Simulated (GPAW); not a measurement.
Crystal: TaRu.

```xyz
2
Lattice="1.6541 -2.3416 0.0000 1.6541 2.3416 0.0000 0.0000 0.0000 4.1624" Properties=species:S:1:pos:R:3 pbc="T T T"
Ta    1.6541    0.0000    2.0812
Ru    0.0000    0.0000    0.0000
```

The cell comes from a database or a generator and needn't be the stable form of this composition.

| Item | Value |
| --- | --- |
| Program | GPAW 26.7.0 |
| Task | relaxation of cell and atoms |
| Functional | PBEsol |
| Potentials or basis | PAW data sets generated in the run's folder for this functional |
| Cutoff | 600 eV |
| Basis | pw |
| k mesh | 7 × 7 × 5 |
| Occupations | fermi-dirac, width 0.05 eV |
| Spin | no spin polarisation |

At the start: pressure -8.3 GPa; volume 16.12 Å³/atom.

**Question.** How do energy, volume and symmetry change on relaxing?

**Answer.** Over 19 steps the energy falls by 192.1 meV/atom and the volume is 15.51 Å³/atom (-3.8 %); space group P4/mmm (No. 123, to 0.05 Å).

The path:
| step | energy change (eV) | largest force (eV/Å) | pressure (GPa) | volume (Å³) |
| --- | --- | --- | --- | --- |
| 1 | 0.0000 | 0.0000 | -8.32 | 32.24 |
| 2 | -0.0228 | 0.0000 | -4.14 | 31.67 |
| 3 | -0.0309 | 0.0000 | 0.37 | 31.10 |
| 4 | -0.0319 | 0.0000 | 0.44 | 31.09 |
| 5 | -0.0398 | 0.0000 | 0.60 | 31.01 |
| 6 | -0.0414 | 0.0000 | 0.25 | 31.05 |
| 7 | -0.0550 | 0.0000 | -11.88 | 32.77 |
| 8 | -0.0398 | 0.0000 | -22.33 | 34.54 |
| 9 | -0.0751 | 0.0000 | -14.32 | 33.17 |
| 10 | -0.0871 | 0.0000 | -15.42 | 33.36 |
| 11 | -0.0952 | 0.0000 | -22.07 | 34.42 |
| 12 | -0.1441 | 0.0000 | -18.20 | 33.76 |
| 13 | -0.2019 | 0.0000 | -12.49 | 32.86 |
| 14 | -0.2898 | 0.0000 | -4.96 | 31.76 |
| 15 | -0.3753 | 0.0000 | 3.54 | 30.59 |
| 16 | -0.3820 | 0.0000 | 0.51 | 30.95 |
| 17 | -0.3837 | 0.0000 | -0.51 | 31.06 |
| 18 | -0.3842 | 0.0000 | -0.19 | 31.03 |
| 19 | -0.3842 | 0.0000 | 0.00 | 31.01 |

Final structure:
```
Ta Ru
1.0
     2.14318   -2.14319    0.00000
     2.14318    2.14319    0.00000
     0.00000    0.00000    3.37573
Ta Ru
1 1
Direct
  0.50000 0.50000 0.50000
  0.00000 0.00000 0.00000
```

Caveat: the real-space grid changes only in steps as the cell moves.

Cost: the PBEsol cell relaxation behind this (2 atoms in its input) took 3.3 min on one thread of AMD EPYC 9R45 (Zen 5). The host was shared with other jobs.
